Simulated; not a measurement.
SrIF (P4/nmm) from a database of computed structures was relaxed with 3 functionals in a plane-wave code, cell and atoms free, the symmetry of the start kept (meshes: PBE-D3(BJ) 6×6×4, r2SCAN+rVV10 6×6×4, PBE-D4 6×6×4). No spin polarisation and no zero-point or thermal motion.

The r2SCAN+rVV10 result:
```yaml
crystal:
  lattice:
    - [4.24693, 0.00000, 0.00000]
    - [0.00000, 4.24693, 0.00000]
    - [0.00000, 0.00000, 8.76765]
  atoms:
    - { symbol: Sr, position: [0.50000, 0.00000, 0.15065] }
    - { symbol: Sr, position: [0.00000, 0.50000, 0.84935] }
    - { symbol: I, position: [0.50000, 0.00000, 0.66783] }
    - { symbol: I, position: [0.00000, 0.50000, 0.33217] }
    - { symbol: F, position: [0.50000, 0.50000, 0.00000] }
    - { symbol: F, position: [0.00000, 0.00000, 0.00000] }
```

Space group P4/nmm (No. 129), tetragonal; conventional cell a = 4.247 Å, c = 8.768 Å, 26.36 Å³ an atom. Sr is surrounded by 4 F at 2.50 Å and 4 I at 3.40 Å; I is surrounded by 4 Sr at 3.40 Å; F is surrounded by 4 Sr at 2.50 Å.

Question: What lattice does PBE-D4 give?

Answer: a = 4.246 Å, c = 8.836 Å; the volume differs by +0.7 % from r2SCAN+rVV10's. Sr has 4 F at 2.52 Å and 4 I at 3.41 Å; I has 4 Sr at 3.41 Å; F has 4 Sr at 2.52 Å.

Question: What lattice does PBE-D3(BJ) give?

Answer: a = 4.242 Å, c = 8.758 Å; the volume differs by -0.3 % from r2SCAN+rVV10's. Sr has 4 F at 2.52 Å and 4 I at 3.40 Å; I has 4 Sr at 3.40 Å; F has 4 Sr at 2.52 Å.

Wall time of the runs with 6 atoms in the input: PBE band structure, 6.9 s; PBE-D4 relaxation, 15 s; PBE-D3(BJ) relaxation, 24 s; r2SCAN+rVV10 relaxation, 42 s. They ran on 4 threads of Arm Neoverse V1. Launch command: `dft run input.yaml --threads 4 --pin off --max-ram 5529MiB --backend cpu --events-out ev --progress --plain --runs-dir out`. This isn't a like-for-like benchmark. The hosts were shared with other jobs. The program was a development build.
